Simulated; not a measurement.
# CaMn2As2 (P-3m1): equation of state

The task here is to estimate one member of a computed series from the others.

Method: DFT PBE, scalar-relativistic, plane waves, PAW.

3 further runs of the same task are left out: 3 that didn't finish. Runs told in other sessions of the task aren't counted.

### The structure to begin with

Symmetry: P-3m1, No. 164, trigonal system. Conventional cell: a = 4.153 Å, b = 4.153 Å, c = 6.958 Å, α = 90.00°, β = 90.00°, γ = 120.00°. As (site symmetry 3m) is surrounded by 4 Mn at 2.44 to 2.55 Å and 3 Ca at 3.02 Å. Ca (site symmetry -3m) has 6 As at 3.02 Å in its first shell of neighbours. Mn (site symmetry 3m) is surrounded by 4 As at 2.44 to 2.55 Å.

Structure file:

```
CELL_PARAMETERS angstrom
4.15275 0.00000 0.00000
-2.07637 3.59639 0.00000
0.00000 0.00000 6.95800
ATOMIC_POSITIONS crystal
As 0.66667 0.33333 0.73658
As 0.33333 0.66667 0.26342
Ca 0.00000 0.00000 0.00000
Mn 0.33333 0.66667 0.61372
Mn 0.66667 0.33333 0.38628
```

An earlier run at PBE left this cell at 20.783 Å³/atom and 0.02 GPa (8×8×4 mesh). The large moments point both ways and cancel.

Volume factors to run: 0.980, 1.020, 0.960, 1.040, 1.070, 1.100, 0.945.

Set-up of the first run:

input.yaml

```yaml
crystal:
  lattice:
    - [4.1248766138, 0.0, 0.0]
    - [-2.0624383069, 3.572247935, 0.0]
    - [0.0, 0.0, 6.9112970359]
  atoms:
    - { symbol: As, position: [0.6666666667, 0.3333333333, 0.7365838999] }
    - { symbol: As, position: [0.3333333333, 0.6666666667, 0.263416317] }
    - { symbol: Ca, position: [0.0, 0.0, -1.405e-07] }
    - { symbol: Mn, position: [0.3333333333, 0.6666666667, 0.613716813], spin: 3.83 }
    - { symbol: Mn, position: [0.6666666667, 0.3333333333, 0.3862831107], spin: -3.83 }
basis:
  ecutwfc: 420
  ecutrho_ratio: 4
kpoints:
  mp_grid: { grid: [8, 8, 4] }
hamiltonian:
  xc: pbe
scf:
  occupations: { method: gaussian, width: 0.05 }
output:
  forces: true
  stress: true
  eigenvalues: true
  populations: true
magnetization:
  spin_polarized: true
relax:
  f_tol: 0.01
  max_steps: 40
  cell: { stress_tol: 0.1, fix: [volume] }
```

The run is started by

```bash
$ dft run input.yaml --threads 4 --pin off --max-ram 7168MiB --backend cpu --events-out ev --progress --plain --runs-dir out
```

Among the steps run: Volume × 0.980; Scaling the volume by 1.020; Scaling the volume by 0.960; At 1.040 of the relaxed volume; Volume × 1.070; At 1.100 of the relaxed volume; Scaling the volume by 0.945.

One table of the session follows, with a row left open; its other results are not shown here.

It belongs to the step «The fit». 

| volume (Å³/atom) | energy (meV/atom) | pressure (GPa) | moment of atom 4 (μB) |
| --- | --- | --- | --- |
| 19.640 | 11.62 | 3.38 | 3.31 |
| 19.952 | 6.02 | 2.37 | 3.36 |
| 20.368 | 1.47 | 1.15 | 3.42 |
| 20.783 | 0.00 | 0.02 | 3.48 |
| 21.199 | ? | ? | ? |
| 21.615 | 5.05 | -1.92 | 3.58 |
| 22.238 | 14.89 | -3.14 | 3.65 |
| 22.862 | 29.22 | -4.21 | 3.71 |

Estimate the missing values for volume (Å³/atom) = 21.199.

Worked estimate for «energy (meV/atom)». A straight line through the neighbours (20.783, 0.00) and (21.615, 5.05) gives 0.00 + (5.05 − 0.00) × (21.199 − 20.783) / (21.615 − 20.783) = 2.53; a parabola fitted to 4 rows on both sides gives 1.32.

As computed: energy (meV/atom): 1.29; pressure (GPa): -0.99; moment of atom 4 (μB): 3.53. In «energy (meV/atom)» the line misses by +1.24 and the parabola by +0.03.

Limits of these values: Warnings in the runs' records: stability check not made.

Timing: 8 of the runs behind this (inputs of 5 atoms) took 35 to 95 s of wall time each (median 47 s), on 4 threads of Arm Neoverse V1. The hosts were shared, so the times are rough. The program was a development build.
